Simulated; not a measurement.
# From three elastic constants to directional properties of ZrS

Method: DFT PBEsol, scalar-relativistic, plane waves, PAW. Settings: 420 eV plane-wave cutoff, Γ-centred 14×14×14 mesh, Fermi-Dirac smearing of 0.15 eV. No spin polarisation.

Relaxed structure:
```cif
data_structure
_symmetry_space_group_name_H-M 'P 1'
_symmetry_Int_Tables_number 1
_cell_length_a 3.6552
_cell_length_b 3.6552
_cell_length_c 3.6552
_cell_angle_alpha 60.000
_cell_angle_beta 60.000
_cell_angle_gamma 60.000
_cell_volume 34.53
loop_
_atom_site_label
_atom_site_type_symbol
_atom_site_fract_x
_atom_site_fract_y
_atom_site_fract_z
_atom_site_occupancy
Zr1 Zr 0.00000 0.00000 0.00000 1
S1 S 0.50000 0.50000 0.50000 1
```

In a metal, frequencies and elastic constants depend on the k mesh and the smearing, soft modes and shear constants most. A semilocal functional can close a gap that the real compound has.

With ions relaxed, on the cubic axes: C11 = 347.8, C12 = 46.1, C44 = 25.5 GPa. The density is 5.929 g/cm³.

Problem. Is the crystal stable against strain, and how anisotropic is it?

Solution. Born's conditions hold: C11 + 2C12 = 440.0, C11 − C12 = 301.7 and C44 = 25.5 GPa are all positive. B = (C11 + 2C12)/3 = 146.7 GPa. The two shear moduli are C44 and C′ = (C11 − C12)/2 = 150.8 GPa, so Zener's ratio is A = C44/C′ = 0.17: the shear C44 is the soft one, as in NaCl, KCl, the halide perovskites and the bcc metals V, Nb, Cr and Mo. The Cauchy pressure C12 − C44 is 20.6 GPa; it would vanish for pair forces between atoms on inversion centres at zero pressure, and a positive value is usual with metallic or many-body binding.

Problem. Give the sound speeds along the three symmetry directions.

Solution. The Christoffel equation gives ρv² for each branch:
```tsv
direction	branch	ρv²	GPa	v (m/s)
[100]	L	C11	347.8	7659
[100]	T (×2)	C44	25.5	2075
[110]	L	(C11 + C12 + 2C44)/2	222.5	6126
[110]	T, u ∥ [001]	C44	25.5	2075
[110]	T, u ∥ [1-10]	(C11 − C12)/2	150.8	5044
[111]	L	(C11 + 2C12 + 4C44)/3	180.7	5521
[111]	T (×2)	(C11 − C12 + C44)/3	109.1	4289
```

Problem. How does Young's modulus depend on direction?

Solution. Inverting gives S11 = 2.967, S12 = -0.347, S44 = 39.170 TPa⁻¹. Along a unit vector (l, m, n), 1/E = S11 − 2(S11 − S12 − S44/2)(l²m² + m²n² + n²l²), where the last bracket is 0, 1/4 and 1/3 for [100], [110] and [111]: E = 337, 90 and 72 GPa. With A < 1 the cube edge is stiffest. For a film on (001), the biaxial modulus is C11 + C12 − 2C12²/C11 = 382 GPa and the normal strain is −2C12/C11 = -0.27 times the in-plane one.

Rocksalt ZrS resists stretching along the cube axes far more than it resists shear of those axes. The Zr–S bonds lie along ⟨100⟩, so C11 and C′ change their lengths and work against strong Zr d–S p σ overlap, whereas C44 mainly bends bond angles. Young's modulus therefore drops from 337 GPa along [100] to 72 GPa along [111], and longitudinal sound slows in the same order.

Bond geometry is probably not the whole reason for the small C44. Formally divalent Zr keeps d electrons in metal t2g-derived states, and in rocksalt carbides and nitrides, filling such states weakens resistance to this shear. A similar electronic softening is plausible here, but the elastic constants alone cannot separate it from weak angular forces. The positive Cauchy pressure rules out a purely central-pair picture, without identifying the many-body term responsible.

The positive Born combinations establish stability only against small homogeneous strains, not against finite-wavevector phonons or transformation to another structure.

Wall times: PBEsol phonon run, 18 s; PBEsol elastic-constant run (2 atoms), 38 s. They ran on one thread of Intel Xeon 6975P-C (Granite Rapids). Launch command: `dft run input.yaml --threads 1 --pin off --max-ram 3072MiB --backend cpu --events-out ev --progress --plain --runs-dir out`. This isn't a like-for-like benchmark. The hosts were shared, so the times are rough. The program was a development build.
